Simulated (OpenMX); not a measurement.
Crystal: NbIr.

```
Ir Nb
1.0
     2.85035    0.00000    0.00000
     0.00000    2.85035    0.00000
     0.00000    0.00000    3.86100
Ir Nb
1 1
Direct
  0.00000 0.00000 0.00000
  0.50000 0.50000 0.50000
```

Base run:

| Property | Result |
| --- | --- |
| Program | OpenMX 3.8.5 |
| Functional | PBE |
| Dispersion | D4 |
| Potentials or basis | OpenMX 2013 PBE set, Ir7.0-s3p2d2f1, Nb7.0-s3p2d2, grid cutoff 400 Ry |
| k mesh | 7 × 7 × 5 |
| Occupations | fermi-dirac, width 0.05 eV |
| Spin | no spin polarisation |

Its results: band gap on the k mesh none (metal or under the smearing width); pressure 4.4 GPa; largest force 0.008 eV/Å.

After a change of settings the same cell gave: band gap on the k mesh none (metal or under the smearing width); pressure 11.0 GPa; largest force 0.008 eV/Å. Which change was it?
A. dispersion from D4 to D3
B. dispersion from D4 to D3(BJ)
C. dispersion from D4 to none

C.

Dispersion adds attraction, which lowers the pressure at fixed volume and, as a term added to the energy, leaves the levels alone.

Caveats: the basis of atomic orbitals isn't converged, which shifts pressures, moduli and gaps; pairwise dispersion overbinds metals, which lowers pressure and volume (some runs).

Wall-clock times with 2 atoms in the input: PBE+D3 single point, 4 min; PBE+D4 single point, 4 min; PBE+D3(BJ) single point, 4.1 min; PBE single point, 4.3 min. They ran on one thread of Intel Xeon 6975P-C (Granite Rapids). Each time covers all that its run computed. The hosts were shared, so the times are rough.
